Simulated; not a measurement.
# BaCd: how the free axis answers a strain

BaCd, Pm-3m, a = 4.264 Å. The structure is a Materials Project entry; whether it is the stable form wasn't checked. The program: PBE, PAW, 420 eV, Γ-centred 10×10×10 mesh on 2 atoms, Gaussian smearing 0.10 eV; no spin polarisation. Series: uniaxial strain along a, with b, c and atoms relaxed; x is the strain in per cent. y is the change of c in per cent of 4.264 Å.

| x (%) | y (%) |
| --- | --- |
| -6.0 | 1.64 |
| -4.0 | 1.06 |
| -2.0 | ? |
| 0.0 | 0.00 |
| 2.0 | -0.52 |
| 4.0 | -1.08 |
| 6.0 | -1.64 |

Task: Fit y = c1 x + c2 x² to the other rows, say what c1 measures, and predict the missing y.

Result: Least squares on the rows shown. y = −0.2711 x − 7.409×10⁻⁵ x². So −c1 = 0.271 is Poisson's ratio for this pair of axes. At x = -2.0 the fit asked for gives 0.54 %. The run gave 0.52 %, so the fit is 0.02 % too high, within twice the rms miss on the fitted rows (0.02 %).

Wall times with 2 atoms in the input, where recorded: PBE single point, 5.2 s; PBE cell relaxation (6 runs), 38 to 56 s each. They ran on one thread (processor not recorded). Each time covers all that its run computed. The program was a development build.
